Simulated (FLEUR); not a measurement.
# SiOs (Pm-3m) in FLEUR: single point with PBE

Aim: the single point of SiOs with PBE.

Everything below comes from runs of FLEUR MaX-R8.1 (later development tree). Logs are shortened: lines on timing, memory, paths and dates and some standing lists are left out, and cuts for length are marked.

## Step 1: Starting point

Symmetry: Pm-3m, No. 221, cubic system. The conventional cell has a = 2.938 Å, b = 2.938 Å, c = 2.938 Å, α = 90.00°, β = 90.00°, γ = 90.00°. Os (site symmetry m-3m) is surrounded by 8 Si at 2.54 Å. Si (site symmetry m-3m) has 8 Os at 2.54 Å as nearest neighbours.

The cell comes from a database or a generator and needn't be the stable form of this composition.

## Step 2: Single point, PBE

Input file inp.xml:

```xml
<?xml version="1.0" encoding="UTF-8" standalone="no"?>
<fleurInput fleurInputVersion="0.39">
   <comment>
      SiOs                                                                                                
   </comment>
   <calculationSetup>
      <cutoffs Kmax="5.44" Gmax="16.9" GmaxXC="16.9" numbands="0"/>
      <scfLoop itmax="60" minDistance="0.00001" maxIterBroyd="15" imix="Anderson" alpha="0.05" precondParam="0.0" spinf="2.0" sdNocoIR="T"/>
      <coreElectrons ctail="T" frcor="F" kcrel="0" coretail_lmax="0"/>
      <xcFunctional name="pbe" relativisticCorrections="F"/>
      <magnetism jspins="1"/>
      <soc l_soc="F" theta="0.0" phi="0.0" spav="F"/>
      <expertModes spex="0" secvar="F"/>
      <geometryOptimization l_f="T" forcealpha="1.0" forcemix="BFGS" epsdisp="0.0005" epsforce="0.0002"/>
      <ldaU l_linMix="F" mixParam="0.05" spinf="1.0"/>
   </calculationSetup>
   <cell>
      <bzIntegration valenceElectrons="42.0" mode="hist" fermiSmearingEnergy="0.00183747">
         <kPointListSelection listName="default-1"/>
         <!-- k-points included here -->
         <xi:include xmlns:xi="http://www.w3.org/2001/XInclude" href="kpts.xml"> </xi:include>
      </bzIntegration>
      <!-- symmetry operations included here -->
      <xi:include xmlns:xi="http://www.w3.org/2001/XInclude" href="sym.xml"> </xi:include>
      <bulkLattice scale="1.0">
         <bravaisMatrix>
            <row-1>    5.5516166218625091     0.0000000000000000     0.0000000000000000</row-1>
            <row-2>    0.0000000000000000     5.5516166218625091     0.0000000000000000</row-2>
            <row-3>    0.0000000000000000     0.0000000000000000     5.5516166218625091</row-3>
         </bravaisMatrix>
      </bulkLattice>
   </cell>
   <atomSpecies>
      <species name="Osmium (Os)" element="Os" atomicNumber="76">
         <mtSphere radius="2.52" gridPoints="859" logIncrement="0.016"/>
         <atomicCutoffs lmax="10" lnonsphr="8"/>
         <electronConfig flipSpins="F">
            <coreConfig>(1s1/2) (2s1/2) (2p1/2) (2p3/2) (3s1/2) (3p1/2) (3p3/2) (4s1/2) (3d3/2) (3d5/2) (4p1/2) (4p3/2) (4d3/2) (4d5/2)</coreConfig>
            <valenceConfig>(5s1/2) (5p1/2) (5p3/2) (6s1/2) (4f5/2) (4f7/2) (5d3/2) (5d5/2)</valenceConfig>
            <stateOccupation state="(5d3/2)" spinUp="1.200000" spinDown="1.200000"/>
            <stateOccupation state="(5d5/2)" spinUp="1.800000" spinDown="1.800000"/>
         </electronConfig>
         <energyParameters s="6" p="6" d="5" f="5"/>
         <lo type="SCLO" l="0" n="5" eDeriv="0"/>
         <lo type="SCLO" l="1" n="5" eDeriv="0"/>
         <lo type="SCLO" l="1" n="5" eDeriv="1"/>
         <lo type="SCLO" l="3" n="4" eDeriv="0"/>
         <lo type="SCLO" l="3" n="4" eDeriv="1"/>
         <lo type="SCLO" l="2" n="5" eDeriv="2"/>
      </species>
      <species name="Silicon (Si)" element="Si" atomicNumber="14">
         <mtSphere radius="1.8" gridPoints="615" logIncrement="0.018"/>
         <atomicCutoffs lmax="8" lnonsphr="6"/>
         <electronConfig flipSpins="F">
            <coreConfig>(1s1/2)</coreConfig>
            <valenceConfig>(2s1/2) (2p1/2) (2p3/2) (3s1/2) (3p1/2) (3p3/2)</valenceConfig>
            <stateOccupation state="(3p1/2)" spinUp="0.333333" spinDown="0.333333"/>
            <stateOccupation state="(3p3/2)" spinUp="0.666667" spinDown="0.666667"/>
         </electronConfig>
         <energyParameters s="3" p="3" d="3" f="4"/>
         <lo type="SCLO" l="0" n="2" eDeriv="0"/>
         <lo type="SCLO" l="1" n="2" eDeriv="0"/>
         <lo type="SCLO" l="2" n="3" eDeriv="2"/>
         <lo type="SCLO" l="3" n="4" eDeriv="2"/>
      </species>
   </atomSpecies>
   <atomGroups>
      <atomGroup species="Osmium (Os)">
         <relPos label="                   1">.0000000000 .0000000000 .0000000000</relPos>
         <force calculate="T" relaxXYZ="TTT"/>
      </atomGroup>
      <atomGroup species="Silicon (Si)">
         <relPos label="                   2">1.000/2.000 1.000/2.000 1.000/2.000</relPos>
         <force calculate="T" relaxXYZ="TTT"/>
      </atomGroup>
   </atomGroups>
   <output dos="F" band="F" slice="F">
      <checks vchk="F" cdinf="F"/>
      <bandDOS minEnergy="-.5*Htr" maxEnergy="0.5*Htr" sigma="0.015" storeEVData="T"/>
      <vacuumDOS vacdos="F" integ="F" star="F" nstars="0" locx1="0.0" locy1="0.0" locx2="0.0" locy2="0.0" nstm="0" tworkf="0.0"/>
      <unfoldingBand unfoldBand="F" supercellX="1" supercellY="1" supercellZ="1"/>
      <plotting iplot="0" polar="F">
         <plot TwoD="T" vec1="  1.0  0.0  0.0" vec2="  0.0  1.0  0.0" vec3="  0.0  0.0  1.0" zero="  0.0  0.0  0.0" file="plot"/>
      </plotting>
      <chargeDensitySlicing numkpt="0" minEigenval="0.0" maxEigenval="0.0" nnne="0" pallst="F"/>
      <specialOutput eonly="F"/>
      <moessbauerParams electricFieldGradient="T" isomerShift="T" coreHyperfine="T" valenceHyperfine="T"/>
      <magneticCircularDichroism mcd="F" energyLo="-10.0" energyUp="0.0"/>
   </output>
  <!-- We include the file relax.xml here to enable relaxations (see documentation) -->
  <xi:include xmlns:xi="http://www.w3.org/2001/XInclude" href="relax.xml"> <xi:fallback/> </xi:include>
</fleurInput>
```

Input file crystal.txt:

```
SiOs
&input cartesian=F /
2.9377890000  0.0000000000  0.0000000000
0.0000000000  2.9377890000  0.0000000000
0.0000000000  0.0000000000  2.9377890000
1.8897261246
1.0 1.0 1.0

2
76 0.0000000000  0.0000000000  0.0000000000
14 0.5000000000  0.5000000000  0.5000000000

&kpt div1=9 div2=9 div3=9 gamma=T /
```

Potentials or basis: all-electron, FLAPW.

Launch:

```bash
inpgen -f crystal.txt -profile fastHighL
# inp.xml edited to the form shown
fleur_MPI
```

Log:

```text
Welcome to FLEUR        (www.flapw.de)
      MaX-Release 8.1          (www.max-centre.eu)

 ========== k-point set info ==========
 Selected k-point list: default-1
 k-point list type: mesh
 9 x 9 x 9
 Number of k points: 35

 ------------Calculation Setup---------------------------
 Number of MPI-tasks      :            1
 Number of PE/node        :            1
 Number of OMP-threads    :            1
 Most efficient MPI parallelization for:
           1           5           7          35
 Additional eigenvalue parallelization possible
 Number of basis functions:          558
 Approximate size of matrices (H+S) per k-point:         0.005 GB
 --------------------------------------------------------
 Iteration:     1   Distance:      13.65292923 me/bohr^3
 Iteration:     2   Distance:      12.69923149 me/bohr^3
 Iteration:     3   Distance:       5.33536867 me/bohr^3
 Iteration:     4   Distance:       1.36435218 me/bohr^3
 Iteration:     5   Distance:       1.30784811 me/bohr^3
 Iteration:     6   Distance:       0.51505313 me/bohr^3
 Iteration:     7   Distance:       0.33261052 me/bohr^3
 Iteration:     8   Distance:       0.07054179 me/bohr^3
 Iteration:     9   Distance:       0.01287726 me/bohr^3
 Iteration:    10   Distance:       0.00803304 me/bohr^3
 Iteration:    11   Distance:       0.00194795 me/bohr^3
 Iteration:    12   Distance:       0.00046526 me/bohr^3
 Iteration:    13   Distance:       0.00012692 me/bohr^3
 Iteration:    14   Distance:       0.00001155 me/bohr^3
 Iteration:    15   Distance:       0.00001127 me/bohr^3
 Iteration:    16   Distance:       0.00000970 me/bohr^3

 ********************************************************************
 Run finished successfully
 Stop message:
   Structural relaxation: Done
 ********************************************************************
```

Run time: 88 s. Hardware: 1 thread of Arm Neoverse V1, shared host; peak memory 0.07 GiB.

Results:

```
Free energy                                           : -478159.3906 eV
Band gap on the k mesh                                : none (metal or under the smearing width)
Valence electrons inside the program's atomic spheres : Os 28.71; Si 9.28 (radii Os 2.52, Si 1.8 bohr)
```

Core levels (eV from the Fermi level):
```tsv
atom	levels
1 Os	1s1/2 -73766.0, 2s1/2 -12833.7, 2p1/2 -12285.2, 2p3/2 -10753.7, 3s1/2 -2982.8, 3p1/2 -2737.8, 3p3/2 -2403.8, 4s1/2 -625.6, 3d3/2 -1994.4, 3d5/2 -1922.1, 4p1/2 -522.9, 4p3/2 -444.5, 4d3/2 -276.1, 4d5/2 -261.6
2 Si	1s1/2 -1781.5
```

The run has no spin-orbit coupling, so splittings on Os are missing.
